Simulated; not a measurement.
## 33S NMR of the central transition in LiH7S4O16

Cell: a Materials Project structure (computed, not necessarily an observed phase), atoms as given.

```
Li H S O
1.0
     5.06768    0.00000    0.00000
     1.14745    7.24411    0.00000
     0.43728    1.19583    8.72327
Li H S O
1 7 4 16
Direct
  0.49923 0.50261 0.51437
  0.81031 0.07166 0.82425
  0.18470 0.92024 0.16972
  0.05865 0.57919 0.76707
  0.92898 0.42429 0.23913
  0.63168 0.97703 0.32343
  0.37206 0.01751 0.67959
  0.47183 0.47823 0.00382
  0.97026 0.75842 0.33714
  0.03256 0.23730 0.66303
  0.66867 0.72353 0.81596
  0.31494 0.27439 0.18809
  0.19562 0.71718 0.43557
  0.81001 0.28180 0.56217
  0.98359 0.69084 0.81803
  0.00312 0.30957 0.18975
  0.60243 0.93063 0.79492
  0.38498 0.07037 0.20651
  0.81331 0.61156 0.32445
  0.18721 0.38445 0.67975
  0.58607 0.63911 0.69058
  0.41323 0.36836 0.30150
  0.78701 0.92691 0.39358
  0.21887 0.07134 0.60594
  0.57096 0.64707 0.96843
  0.40401 0.34422 0.02552
  0.05673 0.82740 0.16885
  0.93897 0.16479 0.82887
```

Atom numbers follow the list; atoms alike are taken as one site, whose name carries the number of the first.

Method: Kohn–Sham DFT, r2SCAN, plane waves and PAW, scalar-relativistic, 500 eV cutoff, Γ-centred 5×4×3 k-points, Fermi–Dirac smearing 0.02 eV.

33S has I = 3/2 and Q = -69.40 mb (Pyykkö 2018); at 16.4 T its Larmor frequency is ν₀ = 53.7 MHz. Only the quadrupole interaction is simulated: positions count from each site's isotropic chemical shift, and shift anisotropy, dipolar and J coupling are left out.

Q: What does the 33S spectrum (static powder) show for each site?

A: 

```json
{"site": "S9", "first shell": "4 O at 1.44–1.56 Å", "C_Q (MHz)": "-8.28", "η": "0.99", "P_Q (MHz)": "9.55", "δ_QIS (ppm)": "-792", "breadth (kHz)": "319"}
{"site": "S10", "first shell": "4 O at 1.44–1.56 Å", "C_Q (MHz)": "-8.07", "η": "0.96", "P_Q (MHz)": "9.22", "δ_QIS (ppm)": "-738", "breadth (kHz)": "297"}
{"site": "S11", "first shell": "4 O at 1.45–1.58 Å", "C_Q (MHz)": "-6.62", "η": "0.25", "P_Q (MHz)": "6.69", "δ_QIS (ppm)": "-389", "breadth (kHz)": "131"}
{"site": "S12", "first shell": "4 O at 1.44–1.56 Å", "C_Q (MHz)": "6.02", "η": "0.81", "P_Q (MHz)": "6.65", "δ_QIS (ppm)": "-384", "breadth (kHz)": "153"}
```

δ_QIS = −(ν_Q²/30ν₀²)[I(I+1) − 3/4](1 + η²/3) × 10⁶ ppm with ν_Q = 3|C_Q|/[2I(2I−1)]; it falls as 1/B₀² in ppm, and the breadth as 1/B₀ in kHz.

The largest force is 0.6 eV/Å, so the atoms aren't at the calculated equilibrium and relaxing them would move these values.

Cost: the run behind this (28 atoms in its input) took 5.5 min on one thread of Arm Neoverse V1. Command: `dft run input.yaml --threads 1 --pin off --max-ram 2560MiB --backend cpu --events-out ev --progress --plain --runs-dir out`. The host was shared, so the time is rough. The program was a development build.
